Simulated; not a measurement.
**Si on a Ti site in TiSi$_{2}$**

Theory: DFT PBEsol, scalar-relativistic, plane waves, PAW. (420 eV cutoff, 5×5×5 k-mesh, Gaussian smearing of 0.10 eV, no spin polarisation)

Host crystal, relaxed:

```xyz
6
Lattice="0.0000 4.0911 4.2480 2.3809 0.0000 4.2480 2.3809 4.0911 0.0000" Properties=species:S:1:pos:R:3 pbc="T T T"
Ti    3.5713    6.1366    6.3721
Ti    2.3809    4.0911    4.2480
Si    1.1904    0.7050    2.1240
Si    1.1904    3.3860    2.1240
Si    2.3809    1.3405    4.2480
Si    2.3809    6.8416    4.2480
```

Supercell of 24 atoms, rows in host cell vectors: 0 1 1; 1 -2 0; 1 0 -2. Atoms relax at the host's cell, keeping the symmetry that the supercell leaves at the site. The cell is small, so energies carry finite-size errors of tenths of an eV. The host is a metal. Atoms are taken from and returned to the elements' standard states.

Defect: Si on a Ti site at (0.750, 0.750, 0.750) of the host cell.

**Question.** What is the formation energy of the neutral defect?

**Answer.** 4.14 eV.

**Question.** Does the neutral defect carry a moment, and how do its surroundings relax?

**Answer.** The neutral run had no spin polarisation, so a moment wasn't tested. The nearest neighbours before are 4 Si at 2.54 Å, 4 Si at 2.73 Å, 2 Si at 2.75 Å; after relaxation the atoms near the site are 4 Si at 2.55 Å, 6 Si at 2.85 Å; the largest move is 0.12 Å.

Cost: 2 runs of about 13 core-minutes in all, on Arm Neoverse V1 (shared hosts).